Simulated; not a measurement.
NbPd3:

```xyz
4
Lattice="-1.9350 1.9350 3.9800 1.9350 -1.9350 3.9800 1.9350 1.9350 -3.9800" Properties=species:S:1:pos:R:3 pbc="T T T"
Pd    0.0000    0.0000    3.9800
Pd    1.9350    0.0000    1.9900
Pd    0.0000    1.9350    1.9900
Nb    0.0000    0.0000    0.0000
```

Base run:

| Quantity | Value |
| --- | --- |
| Program | unnamed code |
| Functional | PBEsol |
| Potentials or basis | all-electron LAPW, scalar-relativistic |
| Cutoff | 251 eV (chosen from the basis error) |
| Basis error allowed | 0.002 eV/atom |
| k mesh | 10 × 10 × 10 |
| Occupations | fermi-dirac, width 0.05 eV |
| Spin | no spin polarisation |

Its results: pressure 1.0 GPa.

Problem. The run is repeated on the same cell with these changes: functional from PBEsol to r2SCAN. What comes out?

Solution. Pressure 5.6 GPa.

Timing: of two timed runs behind this (inputs of 4 atoms), the shorter took 98 s of wall time and the longer 1.9 min, on 2 threads of Arm Neoverse V2. The hosts were shared, and the program was a development build.
